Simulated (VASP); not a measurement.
# Cohesive energy: plain input against converged settings

Plain means here: program defaults with spin kept, a smaller box and a coarser mesh. The error is the difference from a run with the tightest settings of the same material. Wanted: cohesive energy within 0.01 eV/atom.

| Material | Functional | Cohesive energy: error (eV/atom) | Worst error over its tolerance |
|---|---|---|---|
| Bi₂Te₃ (R-3m) | PBEsol | 0.032 | 3.2 |
| ZnS (F-43m) | PBE | 0.046 | 4.6 |
| Si (Fd-3m) | PBE | 0.074 | 7.4 |
| MgB₂ (P6/mmm) | PBEsol | 0.050 | 5 |
| ZnS (P6_3mc) | RPBE | 0.074 | 7.4 |
| C (Fd-3m) | PBE | 0.094 | 9.4 |

6 of the 6 plain inputs miss the tolerance; the largest miss is C (Fd-3m), at 9.4 times it.

## A tuned input: C (Fd-3m), cohesive energy

PBE; PAW potentials C (PBE set).

INCAR.step1:
```
PREC = Normal
ENCUT = 600
EDIFF = 1E-6
ISMEAR = 0
SIGMA = 0.1
LREAL = F
LASPH = T
ALGO = Damped
NELM = 300
LWAVE = F
LCHARG = F
GGA = PE
ISYM = 0
ISPIN = 2
MAGMOM = 2
LMAXMIX = 4
NBANDS = 8
TIME = 0.3
```

INCAR.step2:
```
PREC = Normal
ENCUT = 600
EDIFF = 1E-6
ISMEAR = 0
SIGMA = 0.2
LREAL = F
LASPH = T
ALGO = Normal
NELM = 120
LWAVE = F
LCHARG = F
GGA = PE
KPAR = 4
```

KPOINTS.step1:
```
Automatic mesh
0
Gamma
  1 1 1
  0 0 0
```

KPOINTS.step2:
```
Automatic mesh
0
Gamma
  6 6 6
  0 0 0
```

POSCAR.step1:
```
C
1.0
    8.0000000000      0.0000000000      0.0000000000
    0.0000000000      8.4000000000      0.0000000000
    0.0000000000      0.0000000000      8.8000000000
C
1
Direct
    0.5000000000      0.5000000000      0.5000000000
```

POSCAR.step2:
```
C
1.0
    2.5254865725      0.0000000000      0.0000000000
    1.2627432863      2.1871355287      0.0000000000
    1.2627432863      0.7290451762      2.0620511516
C
2
Direct
    0.7500000000      0.7500000000      0.7500000000
    0.5000000000      0.5000000000      0.5000000000
```

Commands (each step's output is kept before the next begins):
```
cat potpaw_PBE.64/C/POTCAR > POTCAR
cp INCAR.step1 INCAR
cp KPOINTS.step1 KPOINTS
cp POSCAR.step1 POSCAR
mpirun -np 4 vasp_gam > vasp.out
rm WAVECAR CHG
cp INCAR.step2 INCAR
cp KPOINTS.step2 KPOINTS
cp POSCAR.step2 POSCAR
mpirun -np 4 vasp_std > vasp.out
```

Wall time of the runs: PBE relaxation (3 runs, 2 atoms), 19 to 38 min each; RPBE relaxation (4 atoms), 33 min; PBEsol relaxation (2 runs, 3 to 5 atoms), 53 to 62 min each. They ran on 4 MPI ranks of various AMD EPYC and Intel Xeon processors. The times give a sense of scale, and aren't a controlled comparison. The hosts were shared with other jobs.
